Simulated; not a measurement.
**Bi2Pt: elastic constants**

The task, for Bi2Pt: compute the elastic constants.

Program: an electronic-structure code. Level of theory: DFT PBEsol, scalar-relativistic, plane waves, PAW. These are calculated values, not measurements.

1 further run of the same task is left out (set aside as unsound or not needed).

## (1) Starting point

The structure is cubic, space group Pa-3 (No. 205). Conventional cell: a = 6.726 Å, b = 6.726 Å, c = 6.726 Å, α = 90.00°, β = 90.00°, γ = 90.00°. Around Bi (site symmetry 3) lie 3 Pt at 2.78 Å and 1 Bi at 3.03 Å. Pt (site symmetry -3) has 6 Bi at 2.78 Å as nearest neighbours.

Structure file:

```cif
data_structure
_symmetry_space_group_name_H-M 'Pa-3'
_symmetry_Int_Tables_number 205
_cell_length_a 6.7257
_cell_length_b 6.7257
_cell_length_c 6.7257
_cell_angle_alpha 90.000
_cell_angle_beta 90.000
_cell_angle_gamma 90.000
_cell_volume 304.24
loop_
_atom_site_label
_atom_site_type_symbol
_atom_site_symmetry_multiplicity
_atom_site_Wyckoff_symbol
_atom_site_fract_x
_atom_site_fract_y
_atom_site_fract_z
_atom_site_occupancy
Bi1 Bi 8 c 0.36998 0.36998 0.36998 1
Pt1 Pt 4 a 0.00000 0.00000 0.00000 1
```

This cell was relaxed beforehand with the same method: volume 25.35 Å³/atom, gap on the mesh none (metal).

## (2) Strained cells: the elastic tensor

input.yaml reads:

```yaml
crystal:
  lattice:
    - [6.7257453427, 0.0, 0.0]
    - [0.0, 6.7257453427, 0.0]
    - [0.0, 0.0, 6.7257453427]
  atoms:
    - { symbol: Bi, position: [0.369980834, 0.369980834, 0.369980834] }
    - { symbol: Bi, position: [0.130019166, 0.630019166, 0.869980834] }
    - { symbol: Bi, position: [0.869980834, 0.130019166, 0.630019166] }
    - { symbol: Bi, position: [0.630019166, 0.869980834, 0.130019166] }
    - { symbol: Bi, position: [0.630019166, 0.630019166, 0.630019166] }
    - { symbol: Bi, position: [0.869980834, 0.369980834, 0.130019166] }
    - { symbol: Bi, position: [0.130019166, 0.869980834, 0.369980834] }
    - { symbol: Bi, position: [0.369980834, 0.130019166, 0.869980834] }
    - { symbol: Pt, position: [0.0, 0.0, 0.0] }
    - { symbol: Pt, position: [0.5, 0.0, 0.5] }
    - { symbol: Pt, position: [0.5, 0.5, 0.0] }
    - { symbol: Pt, position: [0.0, 0.5, 0.5] }
basis:
  ecutwfc: 420
kpoints:
  mp_grid: { grid: [6, 6, 6] }
hamiltonian:
  xc: pbesol
scf:
  occupations: { method: fermi_dirac, width: 0.15 }
output:
  forces: true
  stress: true
  eigenvalues: true
elastic:
  mode: relaxed_ion
  amplitude: 0.005
  stencil: two_point
```

Command:

```sh
$ dft run input.yaml --threads 4 --pin off --max-ram 12288MiB --backend cpu --events-out ev --progress --plain --runs-dir out
```

Before running it: what results should come out? Wanted: C11, C12, C44; B, G, E; Poisson ratio; Debye temperature.

The runs gave:

| quantity | value |
| --- | --- |
| C11, C12, C44 (relaxed-ion) | 149, 67, 23 GPa |
| B, G, E (Hill) (relaxed-ion) | 94, 29, 79 GPa |
| Poisson ratio (relaxed-ion) | 0.36 |
| Debye temperature | 169 K |

In words: It is stable against strain: the least eigenvalue of C is 23 GPa. B/G = 3.22 lies over 1.75, which by Pugh's rule of thumb suggests ductile behaviour; Young's modulus ranges from about 65 to 107 GPa with direction. A measured Debye temperature of Bi2Pt is 199 K (“Low-temperature thermal expansion of the topological material candidates \beta-PtBi2 and \beta-Bi2Pd”, 2022, arxiv:2204.02327); the calculated 169 K misses it by -15.3 %. Spin-orbit coupling is left out for Bi, Pt.

**Sources of the measured values.**

From “Low-temperature thermal expansion of the topological material candidates \beta-PtBi2 and \beta-Bi2Pd”, 2022, arxiv:2204.02327, for a bulk crystal of Bi2Pt: debye temperature 199 ± 1 K.

Wall time of the runs with 12 atoms in the input: PBEsol cell relaxation (2 runs), 52 to 64 s each; PBEsol elastic-constant run, 14 min. They ran on 4 threads of Arm Neoverse V2. The times give a sense of scale, and aren't a controlled comparison. The hosts were shared, so the times are rough. The program was a development build.
